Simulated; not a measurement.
# Ce, one cell by several methods

```yaml
crystal:
  lattice:
    - [0.00000, 2.33621, 2.33621]
    - [2.33621, 0.00000, 2.33621]
    - [2.33621, 2.33621, 0.00000]
  atoms:
    - { symbol: Ce, position: [0.00000, 0.00000, 0.00000] }
```

Conventional cell: a = 4.672 Å, b = 4.672 Å, c = 4.672 Å, α = 90.00°, β = 90.00°, γ = 90.00°. Ce (atom 1) is surrounded by 12 Ce at 3.30 Å.

The cell is the one relaxed in the Materials Project (mp-28), not relaxed further here; entries there can be hypothetical.

Semilocal functionals without a Hubbard term describe localised f shells poorly; where the shell is localised, the real material differs.

No spin–orbit coupling, which matters for the heavy atoms here.

Levels of theory: DFT, r2SCAN, PAW with the program's default frozen-core files, scalar-relativistic; DFT, r2SCAN, all-electron PAW with datasets made for the crystal, scalar-relativistic; DFT, r2SCAN, all-electron LAPW, scalar-relativistic.

For PAW: a Γ-centred 15×15×15 k mesh, Fermi–Dirac smearing of 0.08 eV, cutoff 500 eV, no spin polarisation; the PAW files were made with PBE, and the program remakes their frozen cores for this functional. The crystal-made all-electron datasets (AE datasets) take a cutoff of 260 eV at this cell. LAPW targets a basis error of 0.25 meV/atom. The runs share mesh, smearing and spin set-up. Plane-wave (PAW) pressures include the program's estimate of the Pulay term.

Stress and pressure are positive in compression.

Levels count from the Fermi level.

```tsv
quantity	PAW	AE datasets	LAPW
pressure (GPa)	-0.13	-0.12	-0.13
highest filled level at X (eV)	-2.608	-2.612	-2.612
lowest empty level at X (eV)	0.733	0.745	0.745
highest filled level at W (eV)	-1.459	-1.464	-1.464
lowest empty level at W (eV)	0.037	0.037	0.037
highest filled level at K (eV)	-0.554	-0.558	-0.558
lowest empty level at K (eV)	0.619	0.625	0.625
```

PAW's pressure differs from the LAPW value by about 0.01 GPa or less.

Timing: 3 timed runs behind this took 26 to 41 s of wall time each, on one thread (processor not recorded). The program was a development build.
